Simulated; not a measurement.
Crystal: MnAu.

```xyz
2
Lattice="3.1887 0.0000 0.0000 0.0000 3.1887 0.0000 0.0000 0.0000 3.3099" Properties=species:S:1:pos:R:3 pbc="T T T"
Au    0.0000    0.0000    0.0000
Mn    1.5944    1.5944    1.6549
```

The cell comes from a database or a generator and needn't be the stable form of this composition.

Base run:

```yaml
Program: an electronic-structure code
Functional: r2SCAN
Potentials_or_basis: all-electron LAPW, scalar-relativistic
Cutoff: 248 eV (chosen from the basis error)
Basis_error_allowed: 0.001 eV/atom
k_mesh: 6 × 6 × 6
Occupations: fermi-dirac, width 0.05 eV
Spin: collinear spin, ferromagnetic start
Starting_moments: "[0.0, 4.0] μB"
```

Its results: band gap on the k mesh none (metal or under the smearing width); pressure -1.3 GPa; net moment 4.40 μB per cell; site moments Au +0.06; Mn +4.31 μB.

Question: The run is repeated on the same cell with these changes: hubbard terms from none to Au d U = 4 eV, Mn d U = 4 eV. What comes out?

Answer: Band gap on the k mesh none (metal or under the smearing width); pressure 7.5 GPa; net moment 4.68 μB per cell; site moments Au -0.00; Mn +4.62 μB.

Caveats: the k mesh is thin for a metal, which can move the energy by tens of meV per atom; the magnetic state may not be the lowest (some runs); U is the effective U less J, on atomic orbitals that reach past the spheres (some runs); the U is typed as a test and isn't derived for this compound (some runs).

Wall times with 2 atoms in the input: r2SCAN+U single point, 31 s; r2SCAN single point, 31 s. They ran on 2 threads of Arm Neoverse V2. Launch command: `dft run input.yaml --threads 2 --pin off --max-ram 6144MiB --backend cpu --events-out ev --progress --plain --runs-dir out`. Each time covers all that its run computed. The hosts were shared, so the times are rough. The program was a development build.
